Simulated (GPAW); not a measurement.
The system is Au.

```
Au
1.0
     1.41131   -2.55593    0.00000
     1.41131    2.55593    0.00000
     0.00000    0.00000    4.89317
Au
2
Direct
  0.33467 0.66533 0.25000
  0.66533 0.33467 0.75000
```

This isn't the form of Au at room conditions, which is fcc.

| Item | Value |
| --- | --- |
| Program | GPAW 26.7.0 |
| Task | relaxation of cell and atoms |
| Functional | PBEsol |
| Dispersion | D4 |
| Potentials or basis | PAW data sets generated in the run's folder for this functional |
| Cutoff | 600 eV |
| Basis | pw |
| k mesh | 8 × 8 × 4 |
| Occupations | fermi-dirac, width 0.05 eV |
| Spin | no spin polarisation |

At the start: pressure -5.6 GPa; volume 17.65 Å³/atom.

Question: How do energy, volume and symmetry change on relaxing?

Answer: Over 12 steps the energy falls by 17.9 meV/atom and the volume is 17.03 Å³/atom (-3.5 %); space group Cmcm (No. 63, to 0.05 Å).

The path:
| step | energy change (eV) | largest force (eV/Å) | pressure (GPa) | volume (Å³) |
| --- | --- | --- | --- | --- |
| 1 | 0.0000 | 0.0019 | -5.60 | 35.30 |
| 2 | -0.0141 | 0.0012 | -3.55 | 34.84 |
| 3 | -0.0244 | 0.0131 | 0.59 | 34.01 |
| 4 | -0.0255 | 0.0143 | 0.43 | 34.04 |
| 5 | -0.0304 | 0.0975 | -0.36 | 34.17 |
| 6 | -0.0327 | 0.0554 | -0.13 | 34.11 |
| 7 | -0.0328 | 0.0582 | -0.05 | 34.09 |
| 8 | -0.0337 | 0.0640 | 0.36 | 34.01 |
| 9 | -0.0344 | 0.0537 | 0.58 | 33.96 |
| 10 | -0.0353 | 0.0233 | 0.56 | 33.96 |
| 11 | -0.0358 | 0.0032 | 0.20 | 34.02 |
| 12 | -0.0358 | 0.0012 | 0.00 | 34.05 |

Final structure:
```
CELL_PARAMETERS angstrom
1.38909 -2.59835 0.00000
1.38909 2.59835 0.00000
0.00000 0.00000 4.71695
ATOMIC_POSITIONS crystal
Au 0.34254 0.65746 0.25000
Au 0.65746 0.34254 0.75000
```

Caveat: with this Au data set, volumes or pressures lay over 1.5 % or 2 GPa off other programs in two to four cells of ten; the real-space grid changes only in steps as the cell moves; pairwise dispersion overbinds metals, which lowers pressure and volume.

Time and hardware: the PBEsol+D4 cell relaxation behind this (2 atoms in its input) took 4 min of wall time on one thread of Intel Xeon 6975P-C (Granite Rapids). The host was shared, so the time is rough.
